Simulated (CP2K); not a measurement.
Runs of CP2K 2026.2 on SiO2. Symmetry: P4_2/mnm, No. 136, tetragonal system. Conventional cell: a = 4.233 Å, b = 4.233 Å, c = 2.693 Å, α = 90.00°, β = 90.00°, γ = 90.00°. Si (site symmetry mmm) has 6 O at 1.78 to 1.84 Å as nearest neighbours. O (site symmetry m2m) has 3 Si at 1.78 to 1.84 Å as nearest neighbours. The cell comes from a database or a generator and needn't be the stable form of this composition.

```csv
level,gap on the mesh (eV),pressure (GPa),largest force (eV/Å)
PW91,4.96,0.1,0.10
LDA,4.87,-4.4,(c)
TPSS,5.30,-2.8,0.10
AM05,4.84,-1.8,0.06
BLYP,5.15,(d),(a)
PBEsol,4.86,-2.4,0.03
PBE,4.92,(b),0.07
```

Alike in all rows: task band structure; potentials or basis POTENTIAL_UZH Si GTH-PBE-q4, O GTH-PBE-q6; DZVP-MOLOPT-PBE-GTH basis; no spin polarisation; cell as given; k mesh 6 × 6 × 10; smearing fermi-dirac 0.05 eV.

Task: Fill in the values left out.

Result: (a) 2.06; (b) 0.7; (c) 0.02; (d) 4.6.

Caveats: the basis of atomic orbitals isn't converged, which shifts pressures, moduli and gaps; the potentials were made for another functional, which shifts forces and pressure (some runs).

Cost: 7 timed runs behind this (inputs of 6 atoms) took 44 s to 1.7 min of wall time each (median 45 s), on one thread of Arm Neoverse V1. Of these: LDA band structure, 44 s; TPSS band structure, 1.7 min. The times give a sense of scale, and aren't a controlled comparison. The hosts were shared, so the times are rough.
